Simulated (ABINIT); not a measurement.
ZrTiN2:

```xyz
4
Lattice="3.1587 0.0000 0.0000 0.0000 3.1587 0.0000 0.0000 0.0000 4.4597" Properties=species:S:1:pos:R:3 pbc="T T T"
Zr    0.0000    0.0000    0.0000
Ti    1.5794    1.5794    2.2298
N     1.5794    1.5794    0.0000
N     0.0000    0.0000    2.2298
```

The cell comes from a database or a generator and needn't be the stable form of this composition.

Base run:

```yaml
Program: ABINIT 10.8.3 (patched build)
Functional: LDA
Potentials_or_basis: JTH PAW LDA v2.0
Cutoff: 707 eV
k_mesh: 8 × 8 × 6
Occupations: fermi-dirac, width 0.05 eV
Spin: no spin polarisation
```

Its results: band gap on the k mesh none (metal or under the smearing width); pressure -15.4 GPa.

Question: The run is repeated on the same cell with these changes: functional from LDA to PBEsol; potentials or basis from JTH PAW LDA v2.0 to PseudoDojo NC SR PBEsol v0.4.1 standard; cutoff from 707 eV to 1143 eV. What comes out?

Answer: Band gap on the k mesh none (metal or under the smearing width); pressure -9.8 GPa.

Wall times with 4 atoms in the input: LDA band structure, 48 s; PBEsol band structure, 2.7 min. They ran on 4 MPI ranks of Arm Neoverse V1. Launch command: `mpirun --bind-to none -np 4 abinit run.abi > log 2>&1`. Each time covers all that its run computed. The hosts were shared with other jobs.
